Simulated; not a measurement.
Starting structure of a cell relaxation (symmetry kept):

```
K Se
1.0
     0.00000    3.83800    3.83800
     3.83800    0.00000    3.83800
     3.83800    3.83800    0.00000
K Se
2 1
Direct
  0.25000 0.25000 0.25000
  0.75000 0.75000 0.75000
  0.00000 0.00000 0.00000
```

Method: DFT PBE, scalar-relativistic, plane waves, PAW.

Settings: cutoff 420 eV, Γ-centred mesh 6×6×6 on the computed 3-atom cell, Gaussian smearing of 0.02 eV; no spin polarisation.

Problem. What does it relax to?

Solution. The volume goes up by 1.02 Å³/atom to 38.71 Å³/atom, and the energy falls by 1.5 meV/atom. Final structure:
Space group Fm-3m (No. 225). a = 7.745 Å, b = 7.745 Å, c = 7.745 Å, α = 90.00°, β = 90.00°, γ = 90.00°
```
atom site symmetry x y z
   K    8c      -43m  0.2500  0.7500  0.7500
  Se    4a m-3m  0.0000  0.0000  0.0000
```

Course of the relaxation (steps run on the plane waves of an earlier cell, and the basis is chosen afresh near the end, so energy and pressure can step there; trial steps that raised the energy were taken back; energies are free energies):

| step | E − E_final (meV/atom) | P (GPa) | V (Å³/atom) |
| --- | --- | --- | --- |
| 1 | 1.5 | 0.46 | 37.69 |
| 2 | 0.4 | 0.22 | 38.22 |
| 3 | 0.0 | 0.01 | 38.71 |
| 4 | 0.0 | 0.01 | 38.71 |

Cost: 1 run of about 0.13 core-minutes, on Arm Neoverse V2 (shared hosts).